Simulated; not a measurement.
**Cs₂CdCl₄: settings compared**

input.yaml:

```yaml
crystal:
  lattice:
    - [0.0, 5.252024, 0.0]
    - [5.252024, 0.0, 0.0]
    - [2.626012, 2.626012, -8.427203]
  atoms:
    - { symbol: Cs, position: [0.357, 0.357, 0.286] }
    - { symbol: Cs, position: [0.643, 0.643, 0.714] }
    - { symbol: Cd, position: [0.0, 0.0, 0.0] }
    - { symbol: Cl, position: [0.149, 0.149, 0.702] }
    - { symbol: Cl, position: [0.851, 0.851, 0.298] }
    - { symbol: Cl, position: [0.5, 0.0, 0.0] }
    - { symbol: Cl, position: [0.0, 0.5, 0.0] }
  symmetry: { tolerance: 0.0003 }
kpoints:
  mp_grid: { grid: [4, 4, 4], shift: [0, 0, 0] }
magnetization:
  spin_polarized: false
scf:
  occupations: { method: fermi_dirac }
hamiltonian:
  pseudopotentials: { kind: paw }
  xc: pbe
basis:
  ecutwfc: 420
output:
  forces: true
  stress: true
  eigenvalues: true
relax:
  max_steps: 40
  cell: {}
```

Run with:

```bash
dft run input.yaml --threads 1 --pin off --max-ram 2560MiB --backend cpu --events-out ev --progress --plain --runs-dir out
```

Origin of the cell: a database entry, scaled a little.

The smearing width isn't typed, so it takes its default of 0.1 eV.

Output of this run (shortened):

```
Pseudopotentials: kind: paw
Pseudopotential: Cs, paw, valence charge 9, recommended cutoff 420 eV (normal), Cs.paw
Pseudopotential: Cd, paw, valence charge 20, recommended cutoff 420 eV (normal), Cd.paw
Pseudopotential: Cl, paw, valence charge 7, recommended cutoff 420 eV (normal), Cl.paw
Functional definition: PBE
  exchange = pbe_x(kappa = kappa, mu = beta*pi^2/3)
  correlation = pbe_c(beta = beta)
Crystal: 7 atoms, lattice volume = 232.454 Å³
Basis set: ecut = 420 eV, 4565 PW (Γ), exchange–correlation on 72×72×128 points (8 copies of the dense FFT grid, shifted against one another)
Bands: 40, of which v1, the nominal top of the filled ones, is band 33 counted from 1 (32 counted from 0)
Symmetry: 16 space group operations
Space group: I4/mmm (ITA 139), of the structure as read, at distance tolerance 1.8e-3 Å
[… 7 lines left out …]
Initial density: superposition of atomic densities (neutral atoms: chi_scale 0, normalization atom), corrected by the library's trained network
Functional: x = pbe(κ = 0.804, μ = 0.219515), c = pbe(β = 0.066725)
SCF iter   1: F=—  HF=-23925.433278 eV  Δρ=3.62e-4  dr2=4.48e-4
SCF iter   2: F=—  HF=-23925.435125 eV  Δρ=2.63e-4  dr2=2.24e-4  defer=1
SCF iter   3: F=—  HF=-23925.435140 eV  Δρ=1.11e-4  dr2=3.74e-5  defer=1
SCF iter   4: F=—  HF=-23925.435280 eV  Δρ=2.27e-5  dr2=1.71e-6  defer=1
SCF iter   5: F=—  HF=-23925.435281 eV  Δρ=9.75e-6  dr2=2.48e-7  defer=1
SCF iter   6: F=-23925.435281 eV  HF=-23925.435281 eV  Δρ=3.38e-6  dr2=2.76e-8
relax step   1: F+E_penalty+E_count = -23925.435281 eV  Δ(F+E_penalty+E_count) = +0.000e0 eV  max|allowed force component| = 6.334e-1 eV/Å  Δτ_max = 0.0000 Å  P = +1.985 GPa  Ω = 232.454 Å³ […]
relax step   2: F+E_penalty+E_count = -23925.550950 eV  Δ(F+E_penalty+E_count) = -1.157e-1 eV  max|allowed force component| = 5.218e-2 eV/Å  Δτ_max = 0.0661 Å  P = +0.417 GPa  Ω = 243.152 Å³ […]
relax step   3: F+E_penalty+E_count = -23925.556814 eV  Δ(F+E_penalty+E_count) = -5.864e-3 eV  max|allowed force component| = 3.579e-3 eV/Å  Δτ_max = 0.0150 Å  P = +0.065 GPa  Ω = 246.707 Å³ […]
relax step   4: F+E_penalty+E_count = -23925.556937 eV  Δ(F+E_penalty+E_count) = -1.232e-4 eV  max|allowed force component| = 2.502e-3 eV/Å  Δτ_max = 0.0017 Å  P = +0.003 GPa  Ω = 247.496 Å³ […]
relax step   5: F+E_penalty+E_count = -23925.557726 eV  Δ(F+E_penalty+E_count) = -7.885e-4 eV  max|allowed force component| = 2.557e-3 eV/Å  Δτ_max = 0.0000 Å  P = +0.002 GPa  Ω = 247.496 Å³  stress off target by 3.98e-3 GPa […]
SCF 5 converged in 5 iterations: F = -23925.557726 eV  dr2 = 2.97e-11
basis re-selected at this cell: Δ(F+E_penalty+E_count) = -7.885e-4 eV, ΔP = -0.001 GPa vs the last step (what re-selecting the basis moved, of the pressure what is left beyond the Pulay corre […]
SCF converged after 5 iterations
Free energy (F): -23925.557726 eV
Harris-Foulkes:  -23925.557726 eV  (|F-HF|=3.64e-12)
Internal energy: -23925.557726 eV  (E = F + TS)
E sigma→0 (E₀):  -23925.557726 eV
Entropy (-TS):   -0.000000 eV (-0.000 meV/atom)
Fermi energy:    3.830048 eV
--- Per-component energies (eV) ---
  E_band       = -764.143103
  E_kinetic    = 1433.845186
  E_local      = -7479.725297  (includes V_loc(G=0)·N_el)
  E_nonlocal   = 209.434935
  E_hartree    = 3303.801492
  E_xc         = -954.480334
  E_vxc        = -963.274208  (∫ρ·V_xc dr)
  E_paw        = -16855.711910  (= ΣΔE_a)
  E_vpaw       = -572.027424  (= ΣTr[D̂ρ^β])
  E_aug_tail   = 0.000370  (compensation charges beyond the density's cutoff)
  E_ewald      = -3582.722166
  E_smearing   = -0.000000  (= −TS)
  Σ components = -23925.557726   (vs F -23925.557726, Δ=0.00e0)
--- Forces (eV/Å), atoms counted from 1 ---
  atom   1  Cs     0.000000     0.000000     0.000170
  atom   2  Cs     0.000000     0.000000    -0.000170
  atom   3  Cd     0.000000     0.000000     0.000000
  atom   4  Cl     0.000000     0.000000    -0.002557
  atom   5  Cl     0.000000     0.000000     0.002557
  atom   6  Cl     0.000000    -0.000000     0.000000
  atom   7  Cl     0.000000     0.000000     0.000000
  max |Σ_I F_I| component: 4.34e-19 eV/Å
--- Stress (GPa, compression-positive) ---
        0.003980       0.000000       0.000000
        0.000000       0.003980       0.000000
        0.000000       0.000000      -0.003203
  P = ⅓ Tr σ = 0.0016 GPa (0.016 kbar)
--- Relaxed structure (4 steps of the walk, 4 accepted, 1 SCFs on fresh bases) ---
  F+E_penalty+E_count = -23925.557726 eV   max|allowed force component| = 2.557e-3 eV/Å   (the final SCF, on the basis selected at the relaxed cell)
  cell:  # Å, volume = 247.4956 Å³
    - [0.0, 5.379474, 0.0]
    - [5.379474, 0.0, 0.0]
    - [2.689737, 2.689737, -8.552396]
  atoms:
    - { symbol: Cs, position: [0.359065, 0.359065, 0.281870] }
    - { symbol: Cs, position: [0.640935, 0.640935, 0.718130] }
    - { symbol: Cd, position: [0.0, 0.0, 0.0] }
    - { symbol: Cl, position: [0.152776, 0.152776, 0.694447] }
    - { symbol: Cl, position: [0.847224, 0.847224, 0.305553] }
    - { symbol: Cl, position: [0.5, 0.0, 0.0] }
    - { symbol: Cl, position: [0.0, 0.5, 0.0] }
```

The same input was run again with these changes:

1. `crystal.symmetry` { tolerance: 0.0003 } → { detect: false }
2. `kpoints.mp_grid.grid` [4, 4, 4] → [3, 3, 3]; `scf.mixing.algorithm` default → anderson; `scf.mixing.beta` default → 0.9; `scf.mixing.ndim` default → 2
3. `basis.ecutwfc` 420 → "25.7 Ry"; `hamiltonian.xc` pbe → lda
4. `scf.occupations` { method: fermi_dirac } → { method: fermi_dirac, width: 5.0 }; `scf.max_iter` default → 80

```
 run          end  SCF iterations  volume (Å³/atom)  max force component (eV/Å)  moment (μB)  ΔE(σ→0) (meV/atom)
base    converged              27             35.36                       0.003            –                   0
   1    converged              27             35.36                       0.003            –                0.00
   2    converged              31             35.36                       0.003            –                0.19
   3    converged              45             30.75                       0.006            –                   –
   4  cut by time             130                 –                           –            –                   –
```

Energies are compared only where functional, datasets, charge and starting cell are the same.

Not properties of the system: run 3 (too coarse or loose: `basis.ecutwfc` = "25.7 Ry").

Caveats of the base run: the relaxation held the start's symmetry, so the end may be a saddle point.

Run 1: the displaced walk ended near the symmetry of the start; the program displaced the start to leave a saddle point.
Run 3: the cutoff lies below the datasets' advice.

The base run took 46 s on 1 thread of Intel(R) Xeon(R) Platinum 8259CL CPU @ 2.50GHz (Skylake/Cascade Lake), on a shared host, peak memory 0.57 GiB, from the program's own first density.
